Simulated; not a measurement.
# Emptying BaAlSiH of H

These are results of DFT PBE, scalar-relativistic, plane waves, PAW, not measurements.

Settings: cutoff 420 eV, Γ-centred mesh 6×6×4 on the computed 4-atom cell, Gaussian smearing of 0.02 eV; no spin polarisation for the host; each changed cell takes a mesh and smearing chosen by its own gap and starts from the host's moments or customary ones, or runs without spin. Cells and atoms are relaxed to the nearest stationary point that keeps the symmetry of their start (forces under 0.02 to 0.04 eV/Å, stress under 0.1 to 0.2 GPa); energies are at zero smearing, without zero-point or thermal terms.

Relaxed BaAlSiH (gap on the mesh 0.78 eV):

```
CELL_PARAMETERS angstrom
4.33094 0.00000 0.00000
-2.16547 3.75071 0.00000
0.00000 0.00000 5.21102
ATOMIC_POSITIONS crystal
Ba 0.00000 0.00000 0.00213
Al 0.66667 0.33333 0.46549
Si 0.33333 0.66667 0.54417
H 0.66667 0.33333 0.13111
```

Cases, by atom numbers of the cell above (or of that cell doubled along its shortest vector, each atom followed by its copy): (1) atom 4 removed; (2) atom 7 removed in the doubled cell.

**Question.** Give for each case the energy to move one H into half an H2 molecule and the change of the cell.

**Answer.**
```json
{"case": "1", "formula": "BaAlSi", "energy per H (eV)": "0.62", "ΔV (%)": "-1.4", "principal strains (%)": "-0.3 -0.3 -0.9", "space group": "P3m1", "gap (eV)": "0"}
{"case": "2", "formula": "Ba2Al2Si2H", "energy per H (eV)": "0.67", "ΔV (%)": "-1.0", "principal strains (%)": "+0.2 -0.2 -1.0", "space group": "Pm", "gap (eV)": "0"}
```

Step by step, from the lower of at most two arrangements at each filling: 1.00 → 0.50 costs 0.67 eV per H; 0.50 → 0.00 costs 0.57 eV per H. Where a step costs less than the one before it, this arrangement lies above the line between its neighbours; others weren't tried.

Emptied cells are the nearest stationary points that keep their symmetry and need not be the stable phases of those compositions.

Spin-orbit coupling is left out.

Cost: 3 runs of about 7.6 core-minutes in all, on Arm Neoverse V1 (shared hosts).